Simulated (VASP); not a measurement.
SiO2:

```
Si O
1.0
     4.94479    0.00000    0.00000
    -2.47240    4.28232    0.00000
     0.00000    0.00000    5.43951
Si O
3 6
Direct
  0.53075 0.00000 0.33333
  0.00000 0.53075 0.66667
  0.46925 0.46925 0.00000
  0.41256 0.14393 0.11779
  0.85607 0.26863 0.45113
  0.73137 0.58744 0.78446
  0.14393 0.41256 0.88221
  0.26863 0.85607 0.54887
  0.58744 0.73137 0.21554
```

Program: VASP 6.6.1. Alike in all runs: task band structure; potentials or basis VASP PAW PBE potentials, release 64 (Si, O); no spin polarisation; cell as given; k mesh 6 × 6 × 4; cutoff (eV) 520; smearing gaussian 0.02 eV.

Question: Order these runs on this cell by their band gap on the k mesh, lowest first.
A. level TB-mBJ
B. level PBEsol
C. level r2SCAN

Answer: B (5.72 eV), C (6.49 eV), A (8.40 eV).

Caveats: the cell was measured hot, at 923 K.

Cost: 3 timed runs behind this (inputs of 9 atoms) needed 3.2 to 16 min of wall time each, on one MPI rank of AMD EPYC 9R14 (Zen 4). The hosts were shared with other jobs.
